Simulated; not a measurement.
# Mn3Si: the effect of functional

The system is Mn3Si.

```
CELL_PARAMETERS angstrom
0.00000 2.80260 2.80260
2.80260 0.00000 2.80260
2.80260 2.80260 0.00000
ATOMIC_POSITIONS crystal
Mn 0.75000 0.75000 0.75000
Mn 0.25000 0.25000 0.25000
Mn 0.50000 0.50000 0.50000
Si 0.00000 0.00000 0.00000
```

The cell isn't the ideal one: volume scaled by 0.94.

Alike in all runs:

| Property | Result |
| --- | --- |
| Program | unnamed code |
| Task | single point |
| Potentials or basis | all-electron LAPW, scalar-relativistic |
| Cutoff | 296 eV (chosen from the basis error) |
| Basis error allowed | 0.002 eV/atom |
| k mesh | 8 × 8 × 8 |
| Occupations | fermi-dirac, width 0.05 eV |
| Spin | collinear spin, ferromagnetic start |
| Starting moments | [4.0, 4.0, 4.0, 0.0] μB |

```csv
functional,pressure (GPa),moment (μB)
LDA,-13.6,1.19
PBEsol,?,?
r2SCAN,-3.7,3.00
```

What does the run with functional PBEsol give?

Pressure -4.6 GPa; moment 1.04 μB.

Caveats: the starting moments weren't kept (some runs).

Runs at the PBE level aren't shown here.

Wall-clock times with 4 atoms in the input: LDA single point, 18 s; PBEsol single point, 24 s; r2SCAN single point, 5.6 min. They ran on 4 threads of Arm Neoverse V1. Each time covers all that its run computed. The hosts were shared, and the program was a development build.
